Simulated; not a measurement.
ZrIr: energy less free atoms and pressure against volume scale

Periodic Kohn-Sham DFT of a crystal at fixed atoms, scaled to volume_scale times the given cell; pressure positive in compression, energy less spherical unpolarised free atoms, largest_vzz the field gradient of largest size among the nuclei. The results are calculated, by an electronic-structure code.

The cell before it is scaled or strained (space group Pm-3m, No. 221):
```
cell vectors (Å)
   3.3180     0.0000     0.0000
   0.0000     3.3180     0.0000
   0.0000     0.0000     3.3180
atoms (fractions of the cell vectors)
Zr  0.50000  0.50000  0.50000
Ir  0.00000  0.00000  0.00000
```

Settings of every row: method all-electron LAPW; functional PBE; relativity scalar; k mesh 10x10x10; filling fermi-dirac; smearing width 0.05 eV; basis error target 0.25 meV/atom; nucleus gaussian.

Atom start moment: 0 on all atoms.

Limits: no spin-orbit coupling on heavy atoms.

```
row  volume scale  V (Å³/atom)  energy less free atoms (eV/atom)  pressure (GPa)
  1          0.95       17.351                           -9.0406           8.225
  2         0.975       17.808                            -9.056           2.684
  3             1       18.264                                 ?               ?
  4         1.025       18.721                           -9.0442          -6.387
  5          1.05       19.177                           -9.0207          -10.08
```

Question: what energy less free atoms and pressure should row 3 give?

Worked fit of energy less free atoms. Take u = (V_r/V)^(2/3) − 1 with V_r = 18.264 Å³ an atom, which is twice the finite (Eulerian) strain; such expansions in the strain, on which the Birch-Murnaghan equation of state is built, carry the rest volume and the bulk modulus. The shown rows have u = 0.03478, 0.017, -0.01634, -0.032. Least squares give energy less free atoms = −9.05656 − 0.3649 × u + 23.656 × u² eV/atom; a straight line predicts inner rows, each left out in turn, worse (root mean square 0.015 against 0.00019 eV/atom). The rows lie off it by 0.0000, -0.0001, 0.0001, 0.0000. Its lowest point lies at u = 0.0077, or V = 18.05 Å³ an atom, and the curvature there gives the bulk modulus at fixed shape and fractions, B = (4/9)(1 + u)² E″(u)/V = 189 GPa. The withheld row has u = 0, so the fit gives −9.05656 − 0.3649 × (0) + 23.656 × (0)² = -9.0566 eV/atom.

The calculation gave -9.0566 eV/atom. The fit meets it to the printed digit.

Worked fit of pressure. Take u = (V_r/V)^(2/3) − 1 with V_r = 18.264 Å³ an atom, which is twice the finite (Eulerian) strain; such expansions in the strain, on which the Birch-Murnaghan equation of state is built, carry the rest volume and the bulk modulus. The shown rows have u = 0.03478, 0.017, -0.01634, -0.032. Least squares give pressure = −2.1523 + 271.915 × u + 758.5 × u² GPa; a straight line predicts inner rows, each left out in turn, worse (root mean square 0.49 against 0.014 GPa). The rows lie off it by 0.003, -0.005, 0.006, -0.003 (root mean square 0.0044 GPa). The pressure vanishes at u = 0.0077, or V = 18.05 Å³ an atom, and there the bulk modulus at fixed shape and fractions is B = −V dP/dV = (2/3)(1 + u) dP/du = 191 GPa. The withheld row has u = 0, so the fit gives −2.1523 + 271.915 × (0) + 758.5 × (0)² = -2.152 GPa.

The calculation gave -2.16 GPa. The fit lies 0.008 GPa (0.044 % of the column's range) above it; its largest miss of a shown row is 0.006 GPa.

Run times: 5 timed runs behind this (inputs of 2 atoms) needed 28 to 41 s of wall time each (median 32 s), on one thread (processor not recorded). The program was a development build.
